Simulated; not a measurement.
## What is wrong with this input? (TaAs2)

The input below was meant for crystalline TaAs2, with PBE, plane waves and PAW.

```yaml
crystal:
  lattice:
    - [4.683749572, -1.7099525662, 0.0]
    - [4.683749572, 1.7099525662, 0.0]
    - [-3.8745662758, 0.0, 6.7702717248]
  atoms:
    - { symbol: Ta, position: [0.84251006, 0.84251006, 0.80383671] }
    - { symbol: Ta, position: [0.15748994, 0.15748994, 0.19616329] }
    - { symbol: As, position: [0.13975319, 0.13975319, 0.52783753] }
    - { symbol: As, position: [0.86024681, 0.86024681, 0.47216247] }
    - { symbol: As, position: [0.5943456, 0.5943456, 0.89408287], spin: 2.0 }
    - { symbol: As, position: [0.4056544, 0.4056544, 0.10591713] }
basis:
  ecutwfc: 420
kpoints:
  mp_grid: { grid: [12, 12, 6] }
hamiltonian:
  xc: pbe
scf:
  occupations: { method: gaussian, width: 0.1 }
output:
  forces: true
  stress: true
  eigenvalues: true
  populations: true
magnetization:
  spin_polarized: false
```

Command:

```bash
dft run input.yaml --threads 1 --pin off --max-ram 2560MiB --backend cpu --events-out ev --progress --plain --runs-dir out
```

From the log:

```text
Error: inconsistent input (magnetization.spin_polarized): false but per-atom `spin:`, `per_species`, `initial_magnetization`, `magnetic_field`, or `spin_locking` is set
```

Task: What is the cause?
A. A smearing wider than the gap allows
B. Starting moments without spin polarisation
C. A functional's name that the program doesn't know
D. An atom left out of the cell, with fixed occupations
E. One k-point for a metal

Result: B. Moments need two spin channels. The cure is the moments removed, as this run is meant to be without spin (a magnetic crystal would need spin polarisation switched on instead).

Fix:

```diff
 crystal:
   atoms:
-    - { symbol: As, position: [0.5943456, 0.5943456, 0.89408287], spin: 2.0 }
+    - { symbol: As, position: [0.5943456, 0.5943456, 0.89408287] }
-magnetization:
-  spin_polarized: false
```

The mended run converges, with no gap, a largest force of 0.204 eV/Å.

Time of the mended run: 82 s on 1 thread of Intel(R) Xeon(R) Processor @ 2.70GHz (shared host), peak memory 1.1 GiB.